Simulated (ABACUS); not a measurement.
Set up this calculation in ABACUS 3.10.1, as the native input.

| Quantity | Value |
| --- | --- |
| Task | single point |
| Functional | PBE |
| Potentials or basis | PseudoDojo NC SR 0.4.1 PBE standard |
| Cutoff | 1211 eV |
| Density cutoff | 4844 eV |
| Basis | plane waves |
| k mesh | 9 × 9 × 9 |
| Occupations | fermi-dirac, width 0.05 eV |
| Spin | no spin polarisation |
| Radial cutoff of the potentials (pseudo_rcut) | 10 bohr |
| SCF threshold on the density | 1e-08 |
| Max SCF steps | 100 |
| Eigensolver | dav |
| Mixing | broyden |
| Mixing share | 0.7 |
| Symmetry key | 1 |

TiRh:

```xyz
2
Lattice="3.1152 0.0000 0.0000 0.0000 3.1152 0.0000 0.0000 0.0000 3.1152" Properties=species:S:1:pos:R:3 pbc="T T T"
Rh   -0.0292    0.0282    0.0481
Ti    1.5810    1.5495    1.5142
```

The cell comes from a database or a generator and needn't be the stable form of this composition.

The cell isn't the ideal one: atoms moved at random, drawn with an rms of 0.05 Å.

The input as run:

INPUT

```
INPUT_PARAMETERS
suffix              TiRh
calculation         scf
basis_type          pw
pseudo_dir          ./
symmetry            1
dft_functional      pbe
ecutwfc             89
pseudo_rcut         10
nspin               1
nbands              19
ks_solver           dav
smearing_method     fd
smearing_sigma      0.00367493
scf_thr             1e-08
scf_nmax            100
mixing_type         broyden
mixing_beta         0.7
cal_force           1
cal_stress          1
kpar                4
```

STRU

```
ATOMIC_SPECIES
Rh 102.9055 Rh.upf
Ti 47.8670 Ti.upf

LATTICE_CONSTANT
1.8897261246

LATTICE_VECTORS
3.1152020000 0.0000000000 0.0000000000
0.0000000000 3.1152020000 0.0000000000
0.0000000000 0.0000000000 3.1152020000

ATOMIC_POSITIONS
Direct

Rh
0.0
1
-0.0093810000 0.0090520000 0.0154530000 1 1 1

Ti
0.0
1
0.5074960000 0.4973840000 0.4860700000 1 1 1
```

KPT

```
K_POINTS
0
Gamma
9 9 9 0 0 0
```

Potentials or basis: PseudoDojo NC SR 0.4.1 PBE standard, plane waves.

Run with:

```bash
$ OMP_NUM_THREADS=1 mpirun -np 4 abacus > log
```

Results of the run:

- Pressure: 0.0 GPa
- Largest force: 0.442 eV/Å
- Band gap on the k mesh: none (metal or under the smearing width)

It took 54 s on 4 MPI ranks on AMD EPYC 7R43 64-Core Processor (Zen 3), on a shared host, peak memory 0.64 GiB a rank.
